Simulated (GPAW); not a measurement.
Runs of GPAW 26.7.0 on PbO (Litharge). It takes space group P4/nmm (No. 129, tetragonal). The conventional cell has a = 3.990 Å, b = 3.990 Å, c = 5.010 Å, α = 90.00°, β = 90.00°, γ = 90.00°. Around Pb (site symmetry 4mm) lie 4 O at 2.33 Å. O (site symmetry -4m2) is surrounded by 4 Pb at 2.33 Å. 

```tsv
task	level	potentials or basis	cell	k mesh	cutoff (eV)	maxiter	optimizer	fmax	max steps	band path	mesh quality	gap on the mesh (eV)	pressure (GPa)	largest force (eV/Å)
relaxation of cell and atoms	SOGGA	PAW data sets generated in the run's folder for this functional, pw	relaxed	4 × 4 × 4	800	150	LBFGS	0.02 eV/Å	60	-	coarse	1.12	0.1	0.02
single point	LDA	the program's PAW data sets (release 1.2.1) made for this functional, pw	as given	6 × 6 × 5	600	120	-	-	-	-	not flagged	1.10	(a)	0.67
band structure	LDA	PAW data sets generated in the run's folder for this functional, pw	as given	4 × 4 × 4	800	150	-	-	-	GXMGZRAZ,XR,MA	coarse	1.10	-4.3	0.67
relaxation of cell and atoms	PBEint	PAW data sets generated in the run's folder for this functional, pw	relaxed to 20 GPa	4 × 4 × 4	800	150	FIRE	0.05 eV/Å	100	-	coarse	0.33	20.2	0.05
```

Alike in all rows: no spin polarisation; smearing fermi-dirac 0.05 eV.

Q: Estimate the missing entries.

A: (a) -6.6.

Caveats: spin-orbit coupling is left out, which as a rule narrows the gap of such compounds by several tenths of an eV; the real-space grid changes only in steps as the cell moves (some runs); the cutoff is short for stress and forces, so pressures can be off by a GPa or more (some runs); an odd mesh through Γ misses points on the zone boundary, where band edges often lie (some runs).

A k mesh can miss the band edges, and the runs leave out spin-orbit coupling on Pb.

Runs at the PBE level aren't shown here.

Wall-clock times with 4 atoms in the input: LDA single point, 27 s; LDA band structure, 3.4 min; SOGGA cell relaxation, 4.8 min; PBEint cell relaxation, 17 min. They ran on one thread of Intel Xeon 6975P-C (Granite Rapids) or Intel Xeon Platinum 8488C (Sapphire Rapids). Each time covers all that its run computed. The hosts were shared with other jobs, which can slow a run.
